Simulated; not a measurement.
InGaP2: the effect of functional

Crystal: InGaP2.

```xyz
4
Lattice="1.9860 1.1466 6.4989 -1.9860 1.1466 6.4989 0.0000 -2.2932 6.4989" Properties=species:S:1:pos:R:3 pbc="T T T"
In    0.0000    0.0000    9.7435
Ga    0.0000    0.0000   19.4925
P     0.0000    0.0000    7.2146
P     0.0000    0.0000   17.1654
```

The cell comes from a database or a generator and needn't be the stable form of this composition.

The cell isn't the ideal one: volume scaled by 0.94.

Alike in all runs:

```yaml
Program: an electronic-structure code
Task: single point
Potentials_or_basis: all-electron LAPW, scalar-relativistic
Cutoff: 264 eV (chosen from the basis error)
Basis_error_allowed: 0.002 eV/atom
k_mesh: 8 × 8 × 8
Occupations: fermi-dirac, width 0.05 eV
Spin: no spin polarisation
```

| functional | gap on the mesh (eV) | pressure (GPa) | largest force (eV/Å) |
| --- | --- | --- | --- |
| LDA | 0.69 | -0.2 | 0.11 |
| PBEsol | 0.81 | 1.9 | 0.14 |
| r2SCAN | ? | ? | ? |

Task: What does the run with functional r2SCAN give?

Result: gap on the mesh 1.29 eV; pressure 2.9 GPa; largest force 0.14 eV/Å.

Caveats: spin-orbit coupling is left out, which moves the levels of the heavy elements.

A k mesh can miss the band edges.

Wall-clock times with 4 atoms in the input: LDA single point, 53 s; r2SCAN single point, 54 s; PBEsol single point, 55 s. They ran on 2 threads of Intel Xeon at 2.7 GHz. Each time covers all that its run computed. The hosts were shared, and the program was a development build.
